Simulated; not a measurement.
Rb₂CuPbN₆O₁₂, one structure, two calculations

Cell: a COD entry, its atoms then relaxed with PBE in this cell.

Space group Fmmm (No. 69); a = 10.6113, b = 10.8196, c = 10.8296 Å.

| site | Wyckoff | site symmetry | x | y | z |
| --- | --- | --- | --- | --- | --- |
| Rb | 8f | 222 | 0.7500 | 0.7500 | 0.7500 |
| Cu | 4a | mmm | 0.0000 | 0.0000 | 0.0000 |
| Pb | 4b | mmm | 0.5000 | 0.5000 | 0.5000 |
| N5 | 8h | m2m | 0.5000 | 0.2021 | 0.5000 |
| N7 | 8g | 2mm | 0.8048 | 0.5000 | 0.5000 |
| N9 | 8i | mm2 | 0.5000 | 0.5000 | 0.2024 |
| O11 | 16n | .m. | 0.3990 | 0.5000 | 0.2623 |
| O15 | 16m | m.. | 0.5000 | 0.2621 | 0.5990 |
| O19 | 16o | ..m | 0.7444 | 0.5992 | 0.5000 |

One atom of each set is listed; the run and its k-mesh use a cell of 22 atoms with edges of 7.65, 7.58, 7.58 Å.

First run. All values are calculated (DFT, PBE, plane waves and PAW, scalar-relativistic, collinear spin, 420 eV cutoff, Γ-centred 6×6×6 k-points, Fermi–Dirac smearing 0.05 eV), not measured. Start moments as typed (μB): 1 on each Cu, none on the rest.

```
site  V_zz (10²¹ V/m²)     η  m (μB)
  Rb              0.42  0.61    0.00
  Cu              6.82  0.03    0.45
  Pb              4.65  0.16    0.02
  N5             -9.58  0.22    0.02
  N7             -8.72  0.18    0.04
  N9             -9.47  0.21    0.02
 O11            -18.30  0.64    0.01
 O15            -18.19  0.65    0.01
 O19            -18.47  0.66    0.02
```

Second run. The same atoms and settings, except that a Hubbard term is added (U = 6.0 eV on Cu d).

(1) What does the second run give?

## Answers

(1) 

```
site    V_zz     η  change of V_zz  m (μB)
  Rb    0.60  0.72           +0.18    0.00
  Cu   15.82  0.09           +9.00    0.45
  Pb    7.52  0.15           +2.87    0.02
  N5   -9.92  0.23           -0.34    0.02
  N7   -8.52  0.19           +0.20    0.05
  N9   -9.76  0.23           -0.29    0.02
 O11  -18.34  0.62           -0.04    0.01
 O15  -18.23  0.63           -0.04    0.01
 O19  -18.62  0.65           -0.15    0.02
```

The largest change of V_zz is on Cu, from 6.82 to 15.82. In per cent, |V_zz| changes by +132 on Cu, +62 on Pb, -2 to +4 on N, 0 to +1 on O (all sites that start above 2). The first run finds no gap above 0.1 eV, the second does.

Spin–orbit coupling is left out, which by the program's warning shifts gradients at and beside heavy atoms such as Pb by some per cent, and by up to a factor of two. All moments are parallel here, as the start or the cell imposes; many such compounds order antiparallel, where fields and spin densities carried over to other atoms largely cancel.
For the first run: The run finds no gap above 0.1 eV (a metal, or nearly one), so the gradients can move by 10 % or more with the k-mesh. Semilocal functionals can leave a metal where correlation in the d or f shell opens a gap in the real compound, and that would change the values at and beside Cu. The magnetic order is the one that the run reached from its start moments, not necessarily the measured one (the real compound may not order at all).
For the second run: The largest force is 0.3 eV/Å, so the atoms aren't at the calculated equilibrium and relaxing them would move these values. With a gap of 0.13 eV under a smearing of 0.05 eV the band edges are partly filled, so small gradients can hang on the smearing and the k-mesh. The magnetic order is the one that the run reached from its start moments, not necessarily the measured one.

Time and hardware: of two timed runs behind this (inputs of 22 atoms), the shorter needed 4.8 min of wall time and the longer 8.2 min, on 4 threads of Arm Neoverse V2. Launch command: `dft run input.yaml --threads 4 --pin off --max-ram 8192MiB --backend cpu --events-out ev --progress --plain --runs-dir out`. The hosts were shared with other jobs. The program was a development build.
